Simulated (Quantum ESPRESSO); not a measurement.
# CuCl2 (P4/mmm) in Quantum ESPRESSO: notebook

The runs below take CuCl2 through band structure, single point, equation of state, with PBEsol, LDA.

All numbers are computed with Quantum ESPRESSO 7.5; they aren't measurements. Logs are shortened: lines on timing, memory, paths and dates and some standing lists are left out, and cuts for length are marked.

### 1 The structure

The structure is tetragonal, space group P4/mmm (No. 123). The conventional cell has a = 4.521 Å, b = 4.521 Å, c = 4.318 Å, α = 90.00°, β = 90.00°, γ = 90.00°. Cu (site symmetry 4/mmm) is surrounded by 4 Cl at 2.26 Å. Cl (site symmetry mmm) has 2 Cu at 2.26 Å as nearest neighbours.

Measurements of this composition are mostly on another form, of space group No. 12.

### 2 Band structure, PBEsol

pw.in reads:

```
&CONTROL
  calculation = 'scf'
  prefix = 'pwscf'
  outdir = './tmp'
  pseudo_dir = './pseudo'
  tprnfor = .true.
  tstress = .true.
  disk_io = 'low'
/
&SYSTEM
  ibrav = 0
  celldm(1) = 8
  nat = 3
  ntyp = 2
  ecutwfc = 56
  ecutrho = 448
  nbnd = 24
  occupations = 'smearing'
  smearing = 'fd'
  degauss = 0.00367493
/
&ELECTRONS
  conv_thr = 6d-10
  electron_maxstep = 120
  mixing_beta = 0.5
/
ATOMIC_SPECIES
Cu    63.5460 cu_pbesol_v1.2.uspp.F.UPF
Cl    35.4500 cl_pbesol_v1.4.uspp.F.UPF
CELL_PARAMETERS alat
  1.0678483282297   0.0000000000000   0.0000000000000
  0.0000000000000   1.0678483282297   0.0000000000000
  0.0000000000000   0.0000000000000   1.0199116456263
ATOMIC_POSITIONS crystal
Cu     0.0000000000    0.0000000000    0.0000000000
Cl     0.0000000000    0.5000000000    0.0000000000
Cl     0.5000000000    0.0000000000    0.0000000000
K_POINTS automatic
6 6 6 0 0 0
```

bands.in reads:

```
&CONTROL
  calculation = 'bands'
  prefix = 'pwscf'
  outdir = './tmp'
  pseudo_dir = './pseudo'
  disk_io = 'low'
  verbosity = 'high'
/
&SYSTEM
  ibrav = 0
  celldm(1) = 8
  nat = 3
  ntyp = 2
  ecutwfc = 56
  ecutrho = 448
  nbnd = 24
  occupations = 'smearing'
  smearing = 'fd'
  degauss = 0.00367493
/
&ELECTRONS
  conv_thr = 1d-08
  electron_maxstep = 120
  mixing_beta = 0.5
  diago_full_acc = .true.
  startingwfc = 'random'
/
ATOMIC_SPECIES
Cu    63.5460 cu_pbesol_v1.2.uspp.F.UPF
Cl    35.4500 cl_pbesol_v1.4.uspp.F.UPF
CELL_PARAMETERS alat
  1.0678483282297   0.0000000000000   0.0000000000000
  0.0000000000000   1.0678483282297   0.0000000000000
  0.0000000000000   0.0000000000000   1.0199116456263
ATOMIC_POSITIONS crystal
Cu     0.0000000000    0.0000000000    0.0000000000
Cl     0.0000000000    0.5000000000    0.0000000000
Cl     0.5000000000    0.0000000000    0.0000000000
K_POINTS crystal
60
 0.0000000000  0.0000000000  0.0000000000 1
 0.0000000000  0.1000000000  0.0000000000 1
 0.0000000000  0.2000000000  0.0000000000 1
 0.0000000000  0.3000000000  0.0000000000 1
 0.0000000000  0.4000000000  0.0000000000 1
 0.0000000000  0.5000000000  0.0000000000 1
 0.1000000000  0.5000000000  0.0000000000 1
 0.2000000000  0.5000000000  0.0000000000 1
 0.3000000000  0.5000000000  0.0000000000 1
 0.4000000000  0.5000000000  0.0000000000 1
 0.5000000000  0.5000000000  0.0000000000 1
 0.4375000000  0.4375000000  0.0000000000 1
 0.3750000000  0.3750000000  0.0000000000 1
 0.3125000000  0.3125000000  0.0000000000 1
 0.2500000000  0.2500000000  0.0000000000 1
 0.1875000000  0.1875000000  0.0000000000 1
 0.1250000000  0.1250000000  0.0000000000 1
 0.0625000000  0.0625000000  0.0000000000 1
 0.0000000000  0.0000000000  0.0000000000 1
 0.0000000000  0.0000000000  0.0833333333 1
 0.0000000000  0.0000000000  0.1666666667 1
 0.0000000000  0.0000000000  0.2500000000 1
 0.0000000000  0.0000000000  0.3333333333 1
 0.0000000000  0.0000000000  0.4166666667 1
 0.0000000000  0.0000000000  0.5000000000 1
 0.0000000000  0.0833333333  0.5000000000 1
 0.0000000000  0.1666666667  0.5000000000 1
 0.0000000000  0.2500000000  0.5000000000 1
 0.0000000000  0.3333333333  0.5000000000 1
 0.0000000000  0.4166666667  0.5000000000 1
 0.0000000000  0.5000000000  0.5000000000 1
 0.0833333333  0.5000000000  0.5000000000 1
 0.1666666667  0.5000000000  0.5000000000 1
 0.2500000000  0.5000000000  0.5000000000 1
 0.3333333333  0.5000000000  0.5000000000 1
 0.4166666667  0.5000000000  0.5000000000 1
 0.5000000000  0.5000000000  0.5000000000 1
 0.4444444444  0.4444444444  0.5000000000 1
 0.3888888889  0.3888888889  0.5000000000 1
 0.3333333333  0.3333333333  0.5000000000 1
 0.2777777778  0.2777777778  0.5000000000 1
 0.2222222222  0.2222222222  0.5000000000 1
 0.1666666667  0.1666666667  0.5000000000 1
 0.1111111111  0.1111111111  0.5000000000 1
 0.0555555556  0.0555555556  0.5000000000 1
 0.0000000000  0.0000000000  0.5000000000 1
 0.0000000000  0.5000000000  0.0000000000 1
 0.0000000000  0.5000000000  0.0833333333 1
 0.0000000000  0.5000000000  0.1666666667 1
 0.0000000000  0.5000000000  0.2500000000 1
 0.0000000000  0.5000000000  0.3333333333 1
 0.0000000000  0.5000000000  0.4166666667 1
 0.0000000000  0.5000000000  0.5000000000 1
 0.5000000000  0.5000000000  0.0000000000 1
 0.5000000000  0.5000000000  0.0833333333 1
 0.5000000000  0.5000000000  0.1666666667 1
 0.5000000000  0.5000000000  0.2500000000 1
 0.5000000000  0.5000000000  0.3333333333 1
 0.5000000000  0.5000000000  0.4166666667 1
 0.5000000000  0.5000000000  0.5000000000 1
```

Potentials or basis: GBRV 1.5 PBEsol.

Launch:

```sh
OMP_NUM_THREADS=1 mpirun -n 2 pw.x -nk 2 -in pw.in > pw.out
OMP_NUM_THREADS=1 mpirun -n 2 pw.x -nk 2 -in bands.in > bands.out
```

pw.out:

```text
This program is part of the open-source Quantum ESPRESSO suite
     for quantum simulation of materials; please cite
         "P. Giannozzi et al., J. Phys.:Condens. Matter 21 395502 (2009);
         "P. Giannozzi et al., J. Phys.:Condens. Matter 29 465901 (2017);
         "P. Giannozzi et al., J. Chem. Phys. 152 154105 (2020);
     in publications or presentations arising from this work. More details at

     Message from routine setup:
     using ibrav=0 with symmetry is DISCOURAGED, use correct ibrav instead

     K-points division:     npool     =       2
     Subspace diagonalization in iterative solution of the eigenvalue problem:
     a serial algorithm will be used

     G-vector sticks info
     --------------------
     sticks:   dense  smooth     PW     G-vecs:    dense   smooth      PW
     Sum        2593    1305    385                95343    33695    5413

     Using Slab Decomposition

     bravais-lattice index     =            0
     lattice parameter (alat)  =       8.0000  a.u.
     unit-cell volume          =     595.4587 (a.u.)^3
     number of atoms/cell      =            3
     number of atomic types    =            2
     number of electrons       =        33.00
     number of Kohn-Sham states=           24
     kinetic-energy cutoff     =      56.0000  Ry
     charge density cutoff     =     448.0000  Ry
     scf convergence threshold =      6.0E-10
     mixing beta               =       0.5000
     number of iterations used =            8  plain     mixing
     Exchange-correlation= SLA  PW   PSX  PSC
                           (   1   4  10   8   0   0   0)

     celldm(1)=   8.000000  celldm(2)=   0.000000  celldm(3)=   0.000000
     celldm(4)=   0.000000  celldm(5)=   0.000000  celldm(6)=   0.000000

     crystal axes: (cart. coord. in units of alat)
               a(1) = (   1.067848   0.000000   0.000000 )
               a(2) = (   0.000000   1.067848   0.000000 )
               a(3) = (   0.000000   0.000000   1.019912 )

     reciprocal axes: (cart. coord. in units 2 pi/alat)
               b(1) = (  0.936463  0.000000  0.000000 )
               b(2) = (  0.000000  0.936463  0.000000 )
               b(3) = (  0.000000  0.000000  0.980477 )

     PseudoPot. # 1 for Cu read from file:
     cu_pbesol_v1.2.uspp.F.UPF
     Pseudo is Ultrasoft + core correction, Zval = 19.0
     Generated by new atomic code, or converted to UPF format
     Using radial grid of  867 points,  6 beta functions with:
                l(1) =   0
                l(2) =   0
                l(3) =   1
                l(4) =   1
                l(5) =   2
                l(6) =   2
     Q(r) pseudized with  8 coefficients,  rinner =    1.150   1.150   1.150
                                                       1.150   1.150

     PseudoPot. # 2 for Cl read from file:
     cl_pbesol_v1.4.uspp.F.UPF
     Pseudo is Ultrasoft + core correction, Zval =  7.0
     Generated by new atomic code, or converted to UPF format
     Using radial grid of  909 points,  6 beta functions with:
                l(1) =   0
                l(2) =   0
                l(3) =   1
                l(4) =   1
                l(5) =   2
                l(6) =   2
     Q(r) pseudized with  8 coefficients,  rinner =    1.300   1.300   1.300
                                                       1.300   1.300

     atomic species   valence    mass     pseudopotential
     Cu               19.00    63.54600     Cu( 1.00)
     Cl                7.00    35.45000     Cl( 1.00)

     16 Sym. Ops., with inversion, found

   Cartesian axes

     site n.     atom                  positions (alat units)
         1        Cu     tau(   1) = (   0.0000000   0.0000000   0.0000000  )
         2        Cl     tau(   2) = (   0.0000000   0.5339242   0.0000000  )
         3        Cl     tau(   3) = (   0.5339242   0.0000000   0.0000000  )

     number of k points=    40  Fermi-Dirac smearing, width (Ry)=  0.0037
                       cart. coord. in units 2pi/alat
        k(    1) = (   0.0000000   0.0000000   0.0000000), wk =   0.0092593
        k(    2) = (   0.0000000   0.0000000   0.1634128), wk =   0.0185185
        k(    3) = (   0.0000000   0.0000000   0.3268257), wk =   0.0185185
        k(    4) = (   0.0000000   0.0000000  -0.4902385), wk =   0.0092593
        k(    5) = (   0.0000000   0.1560771   0.0000000), wk =   0.0370370
        k(    6) = (   0.0000000   0.1560771   0.1634128), wk =   0.0740741
[... 32 lines left out ...]
        k(   39) = (  -0.4682313  -0.4682313   0.3268257), wk =   0.0185185
        k(   40) = (  -0.4682313  -0.4682313  -0.4902385), wk =   0.0092593

     Dense  grid:    95343 G-vectors     FFT dimensions: (  60,  60,  60)

     Smooth grid:    33695 G-vectors     FFT dimensions: (  45,  45,  40)

     Initial potential from superposition of free atoms

     starting charge      32.0000, renormalised to      33.0000

     negative rho (up, down):  3.248E-02 0.000E+00
     Starting wfcs are   21 randomized atomic wfcs +    3 random wfcs

     Self-consistent Calculation

     iteration #  1     ecut=    56.00 Ry     beta= 0.50
     Davidson diagonalization with overlap
     ethr =  1.00E-02,  avg # of iterations =  7.9

     negative rho (up, down):  3.136E-02 0.000E+00

     total energy              =    -469.66654483 Ry
     estimated scf accuracy    <       0.59849547 Ry

     iteration #  2     ecut=    56.00 Ry     beta= 0.50
     Davidson diagonalization with overlap
     ethr =  1.81E-03,  avg # of iterations =  3.2
[... 46 lines left out ...]
     negative rho (up, down):  3.032E-02 0.000E+00

     total energy              =    -469.97593810 Ry
     estimated scf accuracy    <       0.00012990 Ry

     iteration #  8     ecut=    56.00 Ry     beta= 0.50
     Davidson diagonalization with overlap
     c_bands:  1 eigenvalues not converged
     ethr =  3.94E-07,  avg # of iterations =  5.8

     negative rho (up, down):  3.032E-02 0.000E+00

     total energy              =    -469.97594297 Ry
     estimated scf accuracy    <       0.00051659 Ry

     iteration #  9     ecut=    56.00 Ry     beta= 0.50
     Davidson diagonalization with overlap
     ethr =  3.94E-07,  avg # of iterations =  2.3
[... 42 lines left out ...]
     iteration # 14     ecut=    56.00 Ry     beta= 0.50
     Davidson diagonalization with overlap
     ethr =  8.31E-11,  avg # of iterations =  1.0

     negative rho (up, down):  3.030E-02 0.000E+00

     End of self-consistent calculation

          k = 0.0000 0.0000 0.0000 (  4191 PWs)   bands (ev):

  -110.4615 -68.1844 -68.1844 -67.6860 -13.7178 -12.5696  -2.9791  -2.9791
    -1.2155  -1.0941  -0.8515  -0.7852  -0.7852  -0.6518   0.0857   0.2125
     0.2125   3.5275   7.2234  10.2274  11.0896  11.2683  12.4688  12.5009

          k = 0.0000 0.0000 0.1634 (  4215 PWs)   bands (ev):

  -110.4615 -68.1844 -68.1844 -67.6861 -13.7077 -12.5635  -2.9650  -2.9650
    -1.3004  -1.2147  -0.8508  -0.7924  -0.7924  -0.6017   0.0019   0.2198
     0.2198   3.7086   7.4962   9.8815  11.1399  11.3896  11.5123  11.5123
[... 73 lines left out ...]
          k = 0.0000-0.4682 0.3268 (  4212 PWs)   bands (ev):

  -110.4615 -68.1844 -68.1844 -67.6861 -13.1577 -12.9877  -4.1528  -2.4983
    -1.9322  -1.7660  -0.9648  -0.8013  -0.7211  -0.5971   0.2589   0.4175
     0.4253   6.6185   8.2279   9.3452  10.7670  11.7404  12.5385  12.5406

          k = 0.0000-0.4682-0.4902 (  4220 PWs)   bands (ev):

  -110.4615 -68.1844 -68.1844 -67.6861 -13.1493 -12.9795  -4.1419  -2.4860
    -1.9267  -1.8314  -1.0756  -0.8084  -0.7033  -0.5920   0.3007   0.3703
     0.4322   6.4905   8.1103   9.5088  10.8253  11.5276  12.4537  13.1037

          k = 0.1561 0.1561 0.0000 (  4209 PWs)   bands (ev):

  -110.4615 -68.1844 -68.1844 -67.6860 -13.5543 -12.6785  -3.5701  -3.0941
    -1.6879  -1.3287  -1.0442  -0.5832  -0.4378  -0.3488  -0.0857   0.2823
     0.7219   4.6477   7.7266   9.7987  10.6554  11.1393  11.6683  12.9047
[... 55 lines left out ...]
          k = 0.1561-0.4682 0.3268 (  4214 PWs)   bands (ev):

  -110.4615 -68.1844 -68.1844 -67.6861 -13.1093 -12.9796  -4.3467  -2.9979
    -2.3131  -1.7560  -1.3411  -0.4380  -0.3427  -0.2819   0.4238   0.5142
     0.9557   6.3542   8.2861   9.2518  10.5404  11.5119  11.8140  12.4975

          k = 0.1561-0.4682-0.4902 (  4200 PWs)   bands (ev):

  -110.4615 -68.1844 -68.1844 -67.6861 -13.1010 -12.9714  -4.3323  -2.9906
    -2.3024  -1.8207  -1.4118  -0.3714  -0.3648  -0.3301   0.3774   0.5212
     0.9757   6.1149   8.2838   9.2329  10.6298  11.7821  12.2099  12.3728

          k = 0.3122 0.3122 0.0000 (  4216 PWs)   bands (ev):

  -110.4615 -68.1844 -68.1844 -67.6860 -13.1877 -12.8825  -4.6556  -3.3314
    -2.6360  -1.4988  -1.4035  -0.4969  -0.0839   0.2845   0.5210   0.5861
     1.8816   6.6713   8.2023   9.0559   9.7417  10.4068  11.5173  12.0078
[... 31 lines left out ...]
          k = 0.3122-0.4682 0.3268 (  4224 PWs)   bands (ev):

  -110.4615 -68.1844 -68.1844 -67.6861 -13.0080 -12.9632  -4.8651  -3.3641
    -2.7815  -1.7371  -1.6287  -0.3505  -0.0509   0.2154   0.4373   0.8852
     2.2130   5.7790   8.7329   9.0284   9.7696  11.2719  11.6954  11.7071

          k = 0.3122-0.4682-0.4902 (  4212 PWs)   bands (ev):

  -110.4615 -68.1844 -68.1844 -67.6861 -12.9999 -12.9551  -4.8462  -3.3615
    -2.7674  -1.7992  -1.6917  -0.2965  -0.0416   0.1599   0.3919   0.8914
     2.2193   5.4228   8.7707   8.8556   9.8925  11.5920  12.2551  12.4613

          k =-0.4682-0.4682 0.0000 (  4268 PWs)   bands (ev):

  -110.4615 -68.1844 -68.1844 -67.6860 -12.9785 -12.9785  -5.1970  -3.4413
    -3.0043  -1.5486  -1.5486  -0.4749  -0.0340   0.6078   0.6078   1.1171
     2.7728   7.5289   8.6459   8.7424   8.7424  10.4530  10.4530  11.2672

          k =-0.4682-0.4682 0.1634 (  4212 PWs)   bands (ev):

  -110.4615 -68.1844 -68.1844 -67.6861 -12.9706 -12.9706  -5.1776  -3.4396
    -2.9895  -1.6076  -1.6076  -0.4317  -0.0259   0.5478   0.5478   1.1219
     2.7757   6.5204   8.9929   8.9929   9.6179   9.8946  10.7418  10.7418

          k =-0.4682-0.4682 0.3268 (  4212 PWs)   bands (ev):

  -110.4615 -68.1844 -68.1844 -67.6861 -12.9549 -12.9549  -5.1384  -3.4360
    -2.9595  -1.7277  -1.7277  -0.3366  -0.0089   0.4442   0.4442   1.1314
     2.7817   5.4817   8.9151   9.3744   9.3744  10.5235  11.6746  11.6746

          k =-0.4682-0.4682-0.4902 (  4200 PWs)   bands (ev):

  -110.4615 -68.1844 -68.1844 -67.6861 -12.9470 -12.9470  -5.1186  -3.4342
    -2.9444  -1.7884  -1.7884  -0.2837  -0.0001   0.3995   0.3995   1.1362
     2.7846   5.0872   8.5699   9.5144   9.5144  10.8272  12.5018  12.5018

     the Fermi energy is     0.9478 ev

!    total energy              =    -469.97600597 Ry
     estimated scf accuracy    <          3.4E-10 Ry
     smearing contrib. (-TS)   =      -0.00206153 Ry
     internal energy E=F+TS    =    -469.97394444 Ry

     The total energy is F=E-TS. E is the sum of the following terms:
     one-electron contribution =    -497.85987997 Ry
     hartree contribution      =     255.73042985 Ry
     xc contribution           =     -56.95785339 Ry
     ewald contribution        =    -170.88664094 Ry

     convergence has been achieved in  14 iterations

     negative rho (up, down):  3.030E-02 0.000E+00

     Forces acting on atoms (cartesian axes, Ry/au):

     atom    1 type  1   force =     0.00000000    0.00000000    0.00000000
     atom    2 type  2   force =     0.00000000    0.00000000    0.00000000
     atom    3 type  2   force =     0.00000000    0.00000000    0.00000000

     Total force =     0.000000     Total SCF correction =     0.000000

     Computing stress (Cartesian axis) and pressure

     negative rho (up, down):  3.030E-02 0.000E+00
          total   stress  (Ry/bohr**3)                   (kbar)     P=      -16.70
  -0.00016828   0.00000000   0.00000000          -24.76        0.00        0.00
   0.00000000  -0.00016828   0.00000000            0.00      -24.76        0.00
   0.00000000   0.00000000  -0.00000397            0.00        0.00       -0.58

=------------------------------------------------------------------------------=
   JOB DONE.
=------------------------------------------------------------------------------=
```

It took 2 min on 2 MPI ranks of Intel Xeon Platinum 8375C at 2.90GHz (Ice Lake), shared host; peak memory 0.52 GiB.

Results:

```
Free energy            : -6394.3493 eV
Pressure               : -1.7 GPa
Band gap on the k mesh : none (metal or under the smearing width)
```

Levels at the corners of the path, in eV from the Fermi level:
```csv
point,band 15,band 16,band 17,band 18,band 19,band 20
Γ,-0.86,-0.74,-0.74,2.58,6.28,9.28
X,-0.82,-0.54,-0.36,5.89,7.64,8.19
M,-0.34,0.17,1.82,6.58,7.70,7.79
Γ,-0.86,-0.74,-0.74,2.58,6.28,9.28
Z,-1.19,-0.71,-0.71,3.35,6.75,8.76
R,-0.65,-0.58,-0.52,5.54,7.16,8.56
A,-0.55,0.19,1.84,4.14,7.62,8.57
Z,-1.19,-0.71,-0.71,3.35,6.75,8.76
X,-0.82,-0.54,-0.36,5.89,7.64,8.19
R,-0.65,-0.58,-0.52,5.54,7.16,8.56
M,-0.34,0.17,1.82,6.58,7.70,7.79
A,-0.55,0.19,1.84,4.14,7.62,8.57
```

Caveat: some levels on the path didn't converge; this functional lacks dispersion, which binds the layers, so the pressure and a relaxed spacing across them are unreliable; an odd number of electrons without spin polarisation forces a metal; a magnetic or distorted state may lie lower; the run has no spin polarisation; semilocal functionals often make such compounds metallic where correlation or magnetic order opens a gap, which also shifts bond lengths. With open d or f shells a metallic result of PBEsol can be an artefact of self-interaction; +U or a hybrid may open a gap.

### 3 Single point, LDA, 27.65 Å³/atom

pw.in reads:

```
&CONTROL
  calculation = 'scf'
  prefix = 'pwscf'
  outdir = './tmp'
  pseudo_dir = './pseudo'
  tstress = .true.
  disk_io = 'nowf'
/
&SYSTEM
  ibrav = 0
  nat = 3
  ntyp = 2
  ecutwfc = 56
  ecutrho = 448
  nbnd = 24
  occupations = 'smearing'
  smearing = 'fd'
  degauss = 0.00367493
/
&ELECTRONS
  conv_thr = 6d-10
  electron_maxstep = 120
  mixing_beta = 0.5
/
ATOMIC_SPECIES
Cu    63.5460 cu_lda_v1.2.uspp.F.UPF
Cl    35.4500 cl_lda_v1.4.uspp.F.UPF
CELL_PARAMETERS angstrom
   4.4283639832    0.0000000000    0.0000000000
   0.0000000000    4.4283639832    0.0000000000
   0.0000000000    0.0000000000    4.2295706966
ATOMIC_POSITIONS crystal
Cu     0.0000000000    0.0000000000    0.0000000000
Cl     0.0000000000    0.5000000000    0.0000000000
Cl     0.5000000000    0.0000000000    0.0000000000
K_POINTS automatic
6 6 6 0 0 0
```

Potentials or basis: GBRV 1.5 LDA.

Launch:

```sh
OMP_NUM_THREADS=1 mpirun -n 2 pw.x -nk 2 -in pw.in > pw.out
```

It took 46 s on 2 MPI ranks of Intel Xeon Platinum 8375C at 2.90GHz (Ice Lake), shared host; peak memory 0.5 GiB.

The run converged. Its results:

- Free energy: -6397.0119 eV
- Pressure: -1.2 GPa
- Band gap on the k mesh: none (metal or under the smearing width)

Caveat: an odd number of electrons without spin polarisation forces a metal; a magnetic or distorted state may lie lower; the run has no spin polarisation; semilocal functionals often make such compounds metallic where correlation or magnetic order opens a gap, which also shifts bond lengths.

### 4 Single point, LDA, 28.24 Å³/atom

pw.in, as its differences from that of step 3:

```diff
@@ -28,5 +28,5 @@
 CELL_PARAMETERS angstrom
-   4.4283639832    0.0000000000    0.0000000000
-   0.0000000000    4.4283639832    0.0000000000
-   0.0000000000    0.0000000000    4.2295706966
+   4.4595506726    0.0000000000    0.0000000000
+   0.0000000000    4.4595506726    0.0000000000
+   0.0000000000    0.0000000000    4.2593573872
 ATOMIC_POSITIONS crystal
```

Launch:

```sh
OMP_NUM_THREADS=1 mpirun -n 2 pw.x -nk 2 -in pw.in > pw.out
```

Run time: 61 s. Hardware: 2 MPI ranks of Intel Xeon Platinum 8375C at 2.90GHz (Ice Lake), shared host; peak memory 0.5 GiB.

It converged, with:

```yaml
Free_energy: -6396.9953 eV
Pressure: -2.0 GPa
Band_gap_on_the_k_mesh: none (metal or under the smearing width)
```

Caveat: an odd number of electrons without spin polarisation forces a metal; a magnetic or distorted state may lie lower; the run has no spin polarisation; semilocal functionals often make such compounds metallic where correlation or magnetic order opens a gap, which also shifts bond lengths.

(Part 1 of 2 ends here.)
